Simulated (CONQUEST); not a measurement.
Crystal: SiC (Moissanite 3C).

```
Si C
1.0
     3.08157    0.00000    0.00000
     0.00000    3.08157    0.00000
     0.00000    0.00000    4.35800
Si C
2 2
Cartesian
  1.5299 1.6139 2.1758
  3.0707 0.0731 4.3548
  0.0183 1.5994 1.1506
  1.5591 0.0586 3.3296
```

The cell isn't the ideal one: atoms moved at random, drawn with an rms of 0.05 Å.

Base run:

| Property | Result |
| --- | --- |
| Program | CONQUEST 1.3 |
| Functional | PBE |
| Potentials or basis | PseudoDojo NC PBE, DZP, multi-site functions of range 3 bohr, grid cutoff 120 Ha |
| k mesh | 9 × 9 × 6 |
| Occupations | fermi-dirac, width 0.05 eV |
| Spin | no spin polarisation |

Its results: band gap on the k mesh 6.15 eV; pressure -0.3 GPa; largest force 2.882 eV/Å.

**Question.** The run is repeated on the same cell with these changes: potentials or basis from PseudoDojo NC PBE, DZP, multi-site functions of range 3 bohr, grid cutoff 120 Ha to PseudoDojo NC PBE, DZP, multi-site functions of range 12 bohr, grid cutoff 120 Ha. What comes out?

**Answer.** Band gap on the k mesh 1.03 eV; pressure 6.7 GPa; largest force 1.522 eV/Å.

Caveats: multi-site functions contract the basis, which raises the energy a little and makes forces and stress less exact; the basis of atomic orbitals isn't converged, which shifts pressures, moduli and gaps; the box holds several primitive cells, so bands are folded and the points are those of the box's own zone (some runs); an odd mesh through Γ misses points on the zone boundary, where band edges often lie (some runs).

Of two timed runs behind this (PBE single point), the shorter needed 31 s of wall time and the longer 2.1 min, on one thread of Intel Xeon 6975P-C (Granite Rapids). Launch command: `Conquest`. The hosts were shared with other jobs, which can slow a run.
